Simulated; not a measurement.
**ScGa3: a relaxation**

The task is a relaxation on ScGa3. The structure is shown as the input types it.

Computed with an electronic-structure code (DFT, PBE, all-electron LAPW, scalar-relativistic, unless a step's input says otherwise).

### Step 1. The starting structure

The structure is cubic, space group Pm-3m (No. 221). Conventional cell: a = 4.095 Å, b = 4.095 Å, c = 4.095 Å, α = 90.00°, β = 90.00°, γ = 90.00°. Sc (site symmetry m-3m) has 12 Ga at 2.90 Å as nearest neighbours. Around Ga (site symmetry 4/mmm) lie 4 Sc at 2.90 Å and 8 Ga at 2.90 Å.

Structure file:

```cif
data_structure
_symmetry_space_group_name_H-M 'P 1'
_symmetry_Int_Tables_number 1
_cell_length_a 4.0950
_cell_length_b 4.0950
_cell_length_c 4.0950
_cell_angle_alpha 90.000
_cell_angle_beta 90.000
_cell_angle_gamma 90.000
_cell_volume 68.67
loop_
_atom_site_label
_atom_site_type_symbol
_atom_site_fract_x
_atom_site_fract_y
_atom_site_fract_z
_atom_site_occupancy
Sc1 Sc 0.00000 0.00000 0.00000 1
Ga1 Ga 0.00000 0.50000 0.50000 1
Ga2 Ga 0.50000 0.00000 0.50000 1
Ga3 Ga 0.50000 0.50000 0.00000 1
```

### Step 2. Running it

input.yaml reads:

```yaml
crystal:
  lattice:
    - [4.095, 0.0, 0.0]
    - [0.0, 4.095, 0.0]
    - [0.0, 0.0, 4.095]
  atoms:
    - { symbol: Sc, position: [0.0, 0.0, 0.0] }
    - { symbol: Ga, position: [0.0, 0.5, 0.5] }
    - { symbol: Ga, position: [0.5, 0.0, 0.5] }
    - { symbol: Ga, position: [0.5, 0.5, 0.0] }
kpoints:
  mp_grid: { grid: [8, 8, 8] }
scf:
  occupations: { method: fermi_dirac, width: 0.05 }
  max_iter: 60
hamiltonian:
  xc: pbe
  pseudopotentials: { kind: all_electron, lapw: { basis_error: 0.001 } }
output:
  forces: true
  stress: true
relax:
  f_tol: 0.005
  max_steps: 80
  cell: {}
  max_displacement: 2.0
```

The run is started by

```bash
dft run input.yaml --threads 1 --pin off --max-ram 3072MiB --backend cpu --events-out ev --progress --plain --runs-dir out
```

**Question.** How will this run end, and is anything wrong with its input?

The program finished normally. That alone doesn't make the input a sound one.

Look at the input: relax.max_displacement is 2.0. The risk: steps too long. It still converged here, which does not make the setting sound.

The test: delete relax.max_displacement (the default then holds).

Run times: of two timed runs behind this (inputs of 4 atoms), the shorter took 72 s of wall time and the longer 73 s, on one thread of Arm Neoverse V1. The hosts were shared, and the program was a development build.
